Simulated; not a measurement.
LaN (P6_3mc) from a database structure, relaxed with r2SCAN, was run in a PAW code under altered settings. All numbers are computed, without spin polarisation but where a row says otherwise.

```xyz
4
Lattice="4.1548 0.0000 0.0000 -2.0774 3.5982 0.0000 0.0000 0.0000 5.8673" Properties=species:S:1:pos:R:3 pbc="T T T"
La    0.0000    2.3988    5.8378
La    2.0774    1.1994    2.9041
N     0.0000    2.3988    2.4351
N     2.0774    1.1994    5.3688
```

The base run's other keys:
```yaml
kpoints:
  mp_grid: { grid: [6, 6, 2] }
hamiltonian:
  xc: hse06
scf:
  occupations: { method: fixed }
  n_extra_bands: 5
```

It takes 19 iterations with 1669 plane waves at 420 eV and 14 k points, and leaves a mean stress of -0.61 GPa. The gap over this mesh is 2.140 eV. It ran on 4 threads of Arm Neoverse N1, with other jobs on the host.

Outcomes, with energy and stress as changes against the base:
```
                                               setting    outcome  ΔF (meV/atom)  Δ mean stress (GPa)  gap on the mesh (eV)  iterations  wall time
           PBE hybrid, exx coeff 0.4, omega 0.2078 1/Å  converged              –                 -0.7                 2.767          22       49 s
             PBE hybrid, exx coeff 0.15, omega 0.5 1/Å  converged              –                 +0.7                 1.424          19       45 s
           PBE hybrid, exx coeff 1.0, omega 0.2078 1/Å  converged              –                 -3.6                 5.422          30       54 s
                             scf.exx.max_outer_iter: 2  converged            0.0                  0.0                 2.140          20       44 s
hamiltonian.pseudopotentials: nc (cutoff then 1497 eV)    cut off              –                    –                     –          17    2.7 min
```
A dash marks a value that wasn't obtained or can't be compared. «Cut off» means the job's short time limit, which needn't be the setting's fault. Stress is positive in compression. The base took 45 s. The base's mesh is coarse for a hybrid, so its own values aren't converged.

- PBE hybrid, exx coeff 0.4, omega 0.2078 1/Å. That is 40 % exact exchange, screened with ω = 0.2078 1/Å, against HSE06's 25 % screened at 0.208 1/Å. The mean stress moves by -0.7 GPa and the gap on the mesh by +0.627 eV (to 2.767). Totals of different functionals aren't comparable.
- PBE hybrid, exx coeff 0.15, omega 0.5 1/Å. That is 15 % exact exchange, screened with ω = 0.5 1/Å, against HSE06's 25 % screened at 0.208 1/Å. The mean stress moves by +0.7 GPa and the gap on the mesh by -0.716 eV (to 1.424). Totals of different functionals aren't comparable.
- PBE hybrid, exx coeff 1.0, omega 0.2078 1/Å. That is 100 % exact exchange, screened with ω = 0.2078 1/Å, against HSE06's 25 % screened at 0.208 1/Å. The mean stress moves by -3.6 GPa and the gap on the mesh by +3.282 eV (to 5.422). Totals of different functionals aren't comparable. The program warns that on this mesh the truncation of the exchange isn't bounded, so part of the change can be an error of the mesh.
- hamiltonian.pseudopotentials: nc. The run had no result when its short time limit came, after 17 iterations (the base needs 19).

Within 1 meV an atom, 0.1 GPa and 0.005 eV of the base stay: scf.exx.max_outer_iter: 2.

The runs are scalar-relativistic, without spin-orbit coupling.

The program warns that its thresholds are loose for a hybrid's stress.

The meshes of the hybrids are coarse, so their gaps aren't converged to the digits shown.
